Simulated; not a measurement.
NbTe2:

```
CELL_PARAMETERS angstrom
3.72046 0.00000 0.00000
-1.86023 3.22202 0.00000
0.00000 0.00000 7.14827
ATOMIC_POSITIONS crystal
Te 0.33333 0.66667 0.25437
Te 0.66667 0.33333 0.74563
Nb 0.00000 0.00000 0.00000
```

Measurements of this composition are mostly on another form, of space group No. 12.

```yaml
Program: an electronic-structure code
Task: relaxation of cell and atoms
Functional: PBEsol
Potentials_or_basis: built-in PAW
Cutoff: "420 eV (not typed: the program's choice for these potentials)"
k_mesh: 8 × 8 × 4
Occupations: fermi-dirac, width 0.05 eV
Spin: no spin polarisation
```

At the start: volume 28.56 Å³/atom.

**Question.** Where does the relaxation end?

**Answer.** It ends after 7 steps and the volume is 25.59 Å³/atom (-10.4 %); space group P-3m1 (No. 164, to 0.05 Å).

The path:
```csv
step,energy change (eV),largest force (eV/Å),volume (Å³)
1,0.0000,0.1310,85.69
2,-0.0523,0.1658,75.68
3,-0.0836,0.0226,78.64
4,-0.0887,0.0471,77.46
5,-0.0903,0.0143,76.48
6,-0.0904,0.0007,76.77
7,-0.0890,0.0003,76.77
```

Final structure:
```xyz
3
Lattice="3.6249 0.0000 0.0000 -1.8124 3.1392 0.0000 0.0000 0.0000 6.7464" Properties=species:S:1:pos:R:3 pbc="T T T"
Te    0.0000    2.0928    1.8338
Te    1.8124    1.0464    4.9126
Nb    0.0000    0.0000    0.0000
```

Caveat: the plane-wave basis is chosen anew once the cell has moved, so the energies of steps on either side of that aren't comparable; this functional lacks dispersion, which binds the layers, so the pressure and a relaxed spacing across them are unreliable; the PAW data sets come from PBE, with cores solved anew for the run's functional, which leaves a small shift of forces and pressure.

The PBEsol cell relaxation behind this (3 atoms in its input) took 90 s (wall time) on 2 threads of AMD EPYC (Zen 3), with a peak memory of 0.43 GiB. Launch command: `dft run input.yaml --threads 2 --pin off --max-ram 5632MiB --backend cpu --events-out ev --progress --plain --runs-dir out`. The host was shared with other jobs. The program was a development build.
